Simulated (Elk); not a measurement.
## Pb: equation of state with LDA

Pb:

```
CELL_PARAMETERS angstrom
3.03861 -1.75032 0.00000
3.03861 1.75032 0.00000
-2.11546 0.00000 6.09522
ATOMIC_POSITIONS crystal
Pb 0.90851 0.90851 0.72629
Pb 0.09149 0.09149 0.27371
```

This isn't the form of Pb at room conditions, which is fcc.

| Quantity | Value |
| --- | --- |
| Program | Elk 11.2.3 (patched build) |
| Task | equation of state |
| Functional | LDA |
| Potentials or basis | APW+lo converged |
| rgkmax | 10 |
| k mesh | 9 × 9 × 5 |
| Occupations | fermi-dirac, width 0.05 eV |
| Spin | no spin polarisation |

```
Equilibrium volume                        : 30.08 Å³/atom (rough: see the caveat)
Bulk modulus at fixed shape and positions : 50 GPa (rough)
```

Energy against volume, from the lowest point:
| volume (Å³/atom) | energy (meV/atom) |
| --- | --- |
| 30.473 | 0.00 |
| 31.121 | 4.50 |
| 31.769 | 12.57 |
| 32.418 | 23.83 |
| 33.066 | 37.84 |
| 33.714 | 54.29 |
| 34.363 | 72.91 |

All runs of the series together: 24 min on 2 threads of Arm Neoverse V1, on a shared host.

Caveat: the minimum lies near or beyond the end of the volumes run; the cell was scaled at fixed shape and fractional positions, which overstates the stiffness of a crystal with free parameters, most of all of layers and chains. The run has no spin-orbit coupling, so splittings on Pb are missing.
